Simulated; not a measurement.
**Relaxing Ti3Si**

The calculation used DFT r2SCAN, scalar-relativistic, plane waves, PAW. Cutoff 500 eV, Γ-centred k mesh, Gaussian smearing, no spin polarisation in the final step.

This is the end of a relaxation of cell and atoms.

```
CELL_PARAMETERS angstrom
5.62989 0.00000 0.00000
-2.81495 4.87563 0.00000
0.00000 0.00000 4.50201
ATOMIC_POSITIONS crystal
Ti 0.34388 0.17194 0.75000
Ti 0.82806 0.17194 0.75000
Ti 0.82806 0.65612 0.75000
Ti 0.65612 0.82806 0.25000
Ti 0.17194 0.82806 0.25000
Ti 0.17194 0.34388 0.25000
Si 0.33333 0.66667 0.75000
Si 0.66667 0.33333 0.25000
```

Formation energies are uncorrected and refer to the elements' standard structures at the same level.

What space group does it have?

P6_3/mmc (No. 194). Conventional cell: a = 5.630 Å, c = 4.502 Å. Ti has 8 Ti at 2.73–2.90 Å and 4 Si at 2.75–2.82 Å; around Si lie 12 Ti at 2.75–2.82 Å.

How far does it lie from the elements in energy?

-0.49 eV/atom.

Is it a metal?

Yes, bands cross the Fermi level on the 12×12×8 mesh.

The final run used a 12×12×8 mesh on its 8-atom cell and 0.10 eV smearing. The k mesh leaves about 4 meV/atom of noise in metals.

Cost: 2 runs of about 5.3 core-minutes in all, on Arm Neoverse V1 (shared hosts).